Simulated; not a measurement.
## Stationary points along a deformation path in CdHgTe2

Method: DFT PBEsol, scalar-relativistic, plane waves, PAW. Cutoff 420 eV, Γ-centred 12×12×12 k-points, Gaussian smearing of 0.15 eV. Spin–orbit coupling is left out, which matters for the heavy elements here. No spin polarisation. Energies are free energies at this smearing, counted from the undisturbed cell; pressure is positive in compression.

The undisturbed cell (relaxed at this level; it needn't be the usual structure):

```
Cd Hg Te
1.0
     2.29951    1.32762    7.49501
    -2.29951    1.32762    7.49501
     0.00000   -2.65524    7.49501
Cd Hg Te
1 1 2
Direct
  0.99974 0.99974 0.99974
  0.49996 0.49996 0.49996
  0.12489 0.12489 0.12489
  0.62541 0.62541 0.62541
```

At fixed volume and fractional coordinates, lengths along (0.000, 0.000, 1.000) are scaled against those across it; ρ is that ratio over its starting value. V = 34.322 Å³/atom. Δσ is the stress along the axis less the mean stress across it (compression positive).

| ρ | ΔE (meV/atom) | Δσ (GPa) | space group |
| --- | --- | --- | --- |
| 0.800 | 345.3 | 24.86 | R3m |
| 0.850 | 169.3 | 16.10 | R3m |
| 0.920 | 40.4 | 7.12 | R3m |
| 0.960 | 9.2 | 3.23 | R3m |
| 1.000 | 0.0 | 0.00 | R3m |
| 1.050 | 11.9 | -3.34 | R3m |
| 1.100 | 43.4 | -6.07 | R3m |
| 1.200 | 146.0 | -10.25 | R3m |
| 1.300 | 280.7 | -13.18 | R3m |

Q: How does the stress give the slope of the energy, and where is the energy stationary?

A: Along the path d ln(length) is 2/3 d ln ρ on the axis and −1/3 d ln ρ across it, so dE/d ln ρ = −(2/3) V Δσ: the energy falls with ρ where Δσ is positive. Δσ vanishes or changes sign at ρ = 1.000 (R3m), a minimum at 0.0 meV/atom. Pairs of stationary points between two samples would go unseen, and could change a minimum read from distant neighbours into a maximum.

Q: Integrate that slope from ρ = 1 to 1.200 by the trapezoid rule.

A: With V/N in Å³ and 1 eV/Å³ = 160.2 GPa the slopes at ρ = 1.000, 1.050, 1.100, 1.200 are 0, 476, 868, 1464 meV/atom per unit of ln ρ. The steps add 11.6 + 31.3 + 101.4 = 144.3 meV/atom, against 146.0 from the energies; the trapezoid rule misses the curvature of the slope within each step.

Forces appear on the atoms along this scan, and letting them relax would lower the energy and soften the response. The gap closes along the scan, which can put kinks into the curve.

Cost: 9 runs of about 4.3 core-minutes in all, on AMD EPYC 9R45 (Zen 5) (shared hosts).